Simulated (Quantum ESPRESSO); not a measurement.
The system is Ag2O.

```
CELL_PARAMETERS angstrom
3.21547 0.00000 0.00000
-1.60773 2.78468 0.00000
0.00000 0.00000 4.98855
ATOMIC_POSITIONS crystal
Ag 0.33333 0.66667 0.71262
Ag 0.66667 0.33333 0.28738
O 0.00000 0.00000 0.00000
```

The cell comes from a database or a generator and needn't be the stable form of this composition.

| Quantity | Value |
| --- | --- |
| Program | Quantum ESPRESSO 7.5 |
| Task | single point |
| Functional | PBE |
| Potentials or basis | SSSP 1.3 efficiency PBE |
| Cutoff | 816 eV |
| Density cutoff | 5987 eV |
| k mesh | 10 × 10 × 6 |
| Occupations | fermi-dirac, width 0.05 eV |
| Spin | no spin polarisation |

On this cell: pressure -1.2 GPa; largest force 0.024 eV/Å; band gap on the k mesh none (metal or under the smearing width).

The same run follows on a disturbed copy (atoms moved at random, drawn with an rms of 0.05 Å):

```
Ag O
1.0
     3.21547    0.00000    0.00000
    -1.60773    2.78468    0.00000
     0.00000    0.00000    4.98855
Ag O
2 1
Direct
  0.33055 0.64657 0.70309
  0.67308 0.33712 0.28925
  0.99520 0.99212 0.01024
```

Q: What does the disturbed cell give?

A: The energy (extrapolated to zero smearing) moves by +8.7 meV/atom; pressure -1.4 GPa; largest force 0.531 eV/Å; band gap on the k mesh none (metal or under the smearing width).

Forces on the atoms (eV/Å):
```
Ag  -0.033  0.169  0.502
Ag   0.005 -0.194 -0.224
O    0.027  0.025 -0.278
```

Stress tensor (GPa, compression positive):
```
-1.18 -0.08 -0.12
-0.08 -1.69  0.30
-0.12  0.30 -1.40
```

Timing: of two timed runs behind this (PBE single point; inputs of 3 atoms), the shorter took 27 s of wall time and the longer 1.9 min, on 2 MPI ranks of Intel Xeon Platinum 8375C (Ice Lake). Launch command: `OMP_NUM_THREADS=1 mpirun -n 2 pw.x -nk 2 -in pw.in > pw.out`. The hosts were shared with other jobs.
